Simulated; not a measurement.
# TiAu: a single-point run

Aim: a sound single-point run of TiAu. The structure is shown as the input types it.

Program: an electronic-structure code. Level of theory: DFT, PBE, PAW with the program's default frozen-core files, scalar-relativistic (as first typed). These are calculated values, not measurements.

**1. The structure to begin with**

Symmetry: Pmma, No. 51, orthorhombic system. Conventional cell: a = 4.615 Å, b = 2.955 Å, c = 4.948 Å, α = 90.00°, β = 90.00°, γ = 90.00°. Ti (site symmetry mm2) has 8 Au at 2.83 to 2.90 Å and 4 Ti at 2.91 to 2.96 Å as nearest neighbours. Around Au (site symmetry mm2) lie 8 Ti at 2.83 to 2.90 Å and 4 Au at 2.89 to 2.96 Å.

Coordinates:

```cif
data_structure
_symmetry_space_group_name_H-M 'Pmma'
_symmetry_Int_Tables_number 51
_cell_length_a 4.6151
_cell_length_b 2.9552
_cell_length_c 4.9475
_cell_angle_alpha 90.000
_cell_angle_beta 90.000
_cell_angle_gamma 90.000
_cell_volume 67.48
loop_
_atom_site_label
_atom_site_type_symbol
_atom_site_symmetry_multiplicity
_atom_site_Wyckoff_symbol
_atom_site_fract_x
_atom_site_fract_y
_atom_site_fract_z
_atom_site_occupancy
Ti1 Ti 2 e 0.25000 0.00000 0.82019 1
Au1 Au 2 f 0.25000 0.50000 0.32411 1
```

**2. Running it**

Contents of input.yaml:

```yaml
crystal:
  lattice:
    - [4.61507137, 0.0, 0.0]
    - [0.0, 2.9551944, 0.0]
    - [0.0, 0.0, 4.947513]
  atoms:
    - { symbol: Ti, position: [0.25, 0.0, 0.82019051], spin: 1.0 }
    - { symbol: Ti, position: [0.75, 0.0, 0.17980949], spin: 1.0 }
    - { symbol: Au, position: [0.25, 0.5, 0.32411048] }
    - { symbol: Au, position: [0.75, 0.5, 0.67588952] }
magnetization:
  spin_polarized: true
kpoints:
  mp_grid: { grid: [6, 10, 6] }
scf:
  occupations: { method: fermi_dirac, width: 0.03 }
  lower_state_search: "off"
  max_iter: 75
hamiltonian:
  xc: pbe
  pseudopotentials: { kind: paw }
output:
  forces: true
  stress: true
  eigenvalues: true
  populations: true
accuracy: many
```

Started as:

```console
> dft run input.yaml --threads 2 --pin off --max-ram 6144MiB --backend cpu --events-out ev --progress --plain --runs-dir out
```

What it wrote:

```text
Error: YAML parse error: error: line 27 column 1: unknown variant `many`, expected one of low, medium, high
  --> <input>:27:1
   |
25 |   eigenvalues: true
26 |   populations: true
27 | accuracy: many
   | ^ unknown variant `many`, expected one of low, medium, high
```

Wall time 0.02 s (2 threads of Arm Neoverse V2, shared host); peak memory 0.023 GiB.

**3. Reading the log**

The run ended at the input check. It says: «line 27 column 1: unknown variant `many`, expected one of low, medium, high»

The suspect setting: accuracy is many. The parser can't turn the typed value into what the key holds.

Fix: delete accuracy (the default then holds).

**4. The mended run**

Other changes include starting moments or positions, scf.max_iter, hamiltonian.pseudopotentials.

Contents of input.yaml:

```yaml
crystal:
  lattice:
    - [4.61507137, 0.0, 0.0]
    - [0.0, 2.9551944, 0.0]
    - [0.0, 0.0, 4.947513]
  atoms:
    - { symbol: Ti, position: [0.25, 0.0, 0.82019051], spin: 0.7 }
    - { symbol: Ti, position: [0.75, 0.0, 0.17980949], spin: 0.7 }
    - { symbol: Au, position: [0.25, 0.5, 0.32411048] }
    - { symbol: Au, position: [0.75, 0.5, 0.67588952] }
magnetization:
  spin_polarized: true
kpoints:
  mp_grid: { grid: [6, 10, 6] }
scf:
  occupations: { method: fermi_dirac, width: 0.03 }
  lower_state_search: "off"
hamiltonian:
  xc: pbe
  pseudopotentials: { kind: all_electron, lapw: { basis_error: 0.001 } }
output:
  forces: true
  stress: true
  eigenvalues: true
  populations: true
```

Started as:

```console
> dft run input.yaml --threads 2 --pin off --max-ram 6144MiB --backend cpu --events-out ev --progress --plain --runs-dir out
```

Excerpt of the output:

```text
[...]
Basis set: ecut = 246.82715505137358 eV, 597 PW (Γ), exchange–correlation at level 2
[...]
Magnetic group: BNS 51.289 (UNI 387), of the structure as read, at distance tolerance 4.1e-5 Å
k-points: 96 of 360
[...]
SCF iter   1: F=—  HF=-1080921.677649 eV  |F-HF|=—  |Δ(HF+E_count)|=         —  Δρ=3.82e-2 (↑3.44e-2 ↓3.82e-2)  dr2=9.02e0  dr2_m=2.11e-2  M=0.841 μB ∫|m|=0.947 μB  β_m=0.30  ethr=8.20e-3  ⟨swp⟩=2.0  Hψ=80535  notcnv=0
preconditioner: auto → Kerker (q_TF=auto, 2.960 Å⁻¹)  [metal: Δε(μ)=0.007 eV  Ē_g=6.718 eV  σ=0.030 eV  W_gap=0.06  n_scr=34 (ndim 8)  ℏωp=24.8 eV  f_vac=0.000  D(μ)=5.40/eV (n_scr^D=66)]
[...]
SCF iter   2: F=—  HF=-1080918.751884 eV  |F-HF|=—  |Δ(HF+E_count)|=    2.93e0  Δρ=1.53e-2 (↑1.53e-2 ↓1.11e-2)  dr2=6.47e-1  dr2_m=8.68e-3  M=1.035 μB ∫|m|=1.052 μB  β_m=0.30  ethr=5.88e-4  ⟨swp⟩=2.0  Hψ=63723  notcnv=0
[...]
SCF iter  15: F=—  HF=-1080918.057444 eV  |F-HF|=—  |Δ(HF+E_count)|=   3.25e-7  Δρ=5.76e-6 (↑3.68e-6 ↓5.76e-6)  dr2=1.64e-7  dr2_m=1.67e-9  M=1.815 μB ∫|m|=1.855 μB  β_m=0.74  ethr=3.60e-10  ⟨swp⟩=2.4  Hψ=38242  notcnv=0
SCF iter  16: F=-1080918.057444 eV  HF=-1080918.057444 eV  |F-HF|=1.86e-9  |Δ(HF+E_count)|=   2.54e-8  Δρ=1.40e-6 (↑1.29e-6 ↓1.40e-6)  dr2=4.61e-9  dr2_m=3.04e-10  M=1.815 μB ∫|m|=1.855 μB  ethr=1.49e-10  ⟨swp⟩=3.0  Hψ=38796  notcnv=0
[...]
SCF converged after 16 iterations
Magnetization: 1.8148 μB (55.9074 up, 54.0926 down)
[...]
Free energy (F): -1080918.057444 eV
[...]
E sigma→0 (E₀):  -1080918.052197 eV
[...]
Fermi energy:    20.196186 eV
[...]
  P = ⅓ Tr σ = 1.8886 GPa (18.886 kbar)
[...]
```

Wall time 2.8 min (2 threads of Arm Neoverse V2, shared host); peak memory 1.6 GiB.

**5. Results**

```
       quantity                     value
      first try                   refused
          cause   value of the wrong kind
     second try  converged, 16 SCF cycles
   total energy          -1080918.0574 eV
       pressure                  1.89 GPa
absolute moment                   1.86 μB
  largest force                0.123 eV/Å
```

**Reading.** With the input mended the run converges in 16 SCF cycles. The largest force in the second run is 0.123 eV/Å, so the atoms are not at their relaxed places.
